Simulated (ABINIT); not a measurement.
Runs of ABINIT 10.8.3 (patched build) on CaSi2. It takes space group R-3m (No. 166, trigonal). The conventional cell has a = 3.838 Å, b = 3.838 Å, c = 15.836 Å, α = 90.00°, β = 90.00°, γ = 120.00°. Ca (site symmetry -3m) is surrounded by 8 Si at 3.10 to 3.12 Å. Around Si (site symmetry 3m) lie 3 Si at 2.41 Å. The cell is a database's computed one.

| task | level | k mesh | mesh quality | gap on the mesh (eV) | largest force (eV/Å) |
| --- | --- | --- | --- | --- | --- |
| single point | PBE | 6 × 6 × 6 | not flagged | none | 0.04 |
| band structure | PBEsol | 8 × 8 × 8 | not flagged | none | 0.07 |
| band structure | BLYP | 8 × 8 × 8 | not flagged | none | (a) |
| band structure | WC | 8 × 8 × 8 | not flagged | none | 0.08 |
| single point | PBEsol | 6 × 6 × 6 | not flagged | none | 0.01 |
| single point | PBE | 5 × 5 × 5 | coarse | none | 0.04 |
| band structure | PBE | 8 × 8 × 8 | not flagged | none | 0.10 |
| band structure | RPBE | 8 × 8 × 8 | not flagged | none | 0.10 |

Alike in all rows: potentials or basis JTH PAW PBE v2.0; no spin polarisation; cell as given; cutoff (eV) 463; smearing fermi-dirac 0.05 eV.

Q: Fill in the values left out.

A: (a) 0.21.

Caveats: some runs use coarse meshes; the PAW data sets were made with another functional, which shifts forces and pressure a little (some runs).

A gap of «none» marks a metal or a gap under the smearing width.

Wall-clock times with 3 atoms in the input: PBE single point (2 runs), 31 to 52 s each; PBEsol single point, 60 s; RPBE band structure, 2.2 min; PBEsol band structure, 2.5 min; WC band structure, 2.5 min; PBE band structure, 2.6 min; BLYP band structure, 3.3 min. They ran on one thread of Arm Neoverse V2. Launch command: `abinit run.abi > log 2>&1`. Each time covers all that its run computed. The hosts were shared, so the times are rough.
